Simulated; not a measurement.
## All-electron card of P

```
P
1.0
     1.72573    0.99635    3.12968
    -1.72573    0.99635    3.12968
     0.00000   -1.99270    3.12968
P
2
Direct
  0.22708 0.22708 0.22708
  0.77292 0.77292 0.77292
```

Atom numbers follow the list: P1, P2.

The cell is the one relaxed in the Materials Project (mp-130), not relaxed further here; entries there can be hypothetical.

These are results of DFT, r2SCAN, all-electron LAPW, scalar-relativistic, not measurements.

Sampling and basis: a Γ-centred 14×14×14 k mesh, Fermi–Dirac smearing of 0.05 eV, basis error target 0.25 meV/atom, no spin polarisation.

```
Stress xx, yy, zz (compression positive) : 0.92, 0.92, 0.04 GPa
Volume per atom                          : 16.14 Å³
```

(1) Give the computed value. Band gap.

(2) Predict this quantity. Pressure at this cell.

(3) Give the computed value. Density of states at the Fermi level (0.2 eV bin).

(4) Give the computed value. Largest force.

Results:

(1) none: bands cross the Fermi level, a metal.

(2) 0.62 GPa.

(3) 0.18 states/eV per cell.

(4) 0.069 eV/Å on P1.

Timing: the run behind this (2 atoms in its input) took 49 s of wall time on one thread (processor not recorded). The program was a development build.
